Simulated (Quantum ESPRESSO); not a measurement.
TiAu:

```
CELL_PARAMETERS angstrom
3.25400 0.00000 0.00000
0.00000 3.25400 0.00000
0.00000 0.00000 3.25400
ATOMIC_POSITIONS crystal
Au 0.00000 0.00000 0.00000
Ti 0.50000 0.50000 0.50000
```

Measurements of this composition are mostly on another form, of space group No. 51.

Base run:

| Property | Result |
| --- | --- |
| Program | Quantum ESPRESSO 7.5 |
| Functional | PBEsol |
| Potentials or basis | PseudoDojo 0.4 FR PBEsol standard |
| Cutoff | 1143 eV |
| Density cutoff | 4572 eV |
| k mesh | 8 × 8 × 8 |
| Occupations | fermi-dirac, width 0.05 eV |
| Spin | spin-orbit coupling, no magnetisation |

Its results: band gap on the k mesh none (metal or under the smearing width); pressure -5.6 GPa.

Q: The run is repeated on the same cell with these changes: potentials or basis from PseudoDojo 0.4 FR PBEsol standard to PseudoDojo 0.4.1 SR PBEsol standard; spin from spin-orbit coupling, no magnetisation to no spin polarisation. What comes out?

A: Band gap on the k mesh none (metal or under the smearing width); pressure -5.1 GPa.

Caveats: spin-orbit coupling is left out, which moves the levels of the heavy elements (some runs).

Wall time of the runs with 2 atoms in the input: PBEsol band structure, 20 s; PBEsol band structure with spin-orbit coupling, 91 s. They ran on 2 MPI ranks of Intel Xeon 6975P-C (Granite Rapids). Each time covers all that its run computed. The hosts were shared with other jobs, which can slow a run.
